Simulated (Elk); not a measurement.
An Elk run on DyAg with settings drawn from a wide range, so not all are converged; totals and levels move with the basis, and no second program has checked them. All numbers below come from DFT, PBE, all-electron APW+lo, Dirac cores, scalar-relativistic bands in Elk 11.2.3 with local patches. Elk's input is in atomic units.

Command: `OMP_NUM_THREADS=1 elk` The run took 5.2 min on 1 thread of Arm Neoverse N1 (shared host), peak memory 0.12 GiB.

```
tasks
  0
  110
  115
  15
  10
  21
  33
  43
  53
  73

xctype
  20

rgkmax
  7

gmaxvr
  10

lmaxapw
  8

lmaxo
  6

lmaxi
  2

nrmtscf
  2.5

nempty
  6

epspot
  1e-05

epsengy
  0.0001

maxscl
  60

swidth
  0.002

stype
  3

lradstp
  2

mixtype
  1

hmaxvr
  4

reducebf
  0.5

spinpol
  .true.

tforce
  .true.

lorbcnd
  .true.

spincore
  .true.

sppath
  './'

avec
  6.84647774952 0.00000000000 0.00000000000
  0.00000000000 6.84647774952 0.00000000000
  0.00000000000 0.00000000000 6.84647774952

atoms
  2
  'Dy.in'
  1
  0.500000000000 0.500000000000 0.500000000000   0.000 0.000 -1.000
  'Ag.in'
  1
  0.000000000000 0.000000000000 0.000000000000   0.000 0.000 0.000

ngridk
  5 5 5

wplot
  120 100 1
  -0.55 0.3

plot1d
  8 30
  0.0000000000 0.0000000000 0.0000000000
  0.0000000000 0.5000000000 0.0000000000
  0.5000000000 0.5000000000 0.0000000000
  0.0000000000 0.0000000000 0.0000000000
  0.5000000000 0.5000000000 0.5000000000
  0.0000000000 0.5000000000 0.0000000000
  0.5000000000 0.5000000000 0.5000000000
  0.5000000000 0.5000000000 0.0000000000

plot3d
  0 0 0
  1 0 0
  0 1 0
  0 0 1
  19 19 19
```

Muffin-tin radii in the species files: Dy 2.80, Ag 2.60 bohr.

The cell comes from COD entry 1509295, which wasn't checked; take it as a given geometry.

Task: What does the run give?

Result: It did not converge (60 SCF iterations).
```
Warning(gndstate): failed to reach self-consistency after 60 loops
```
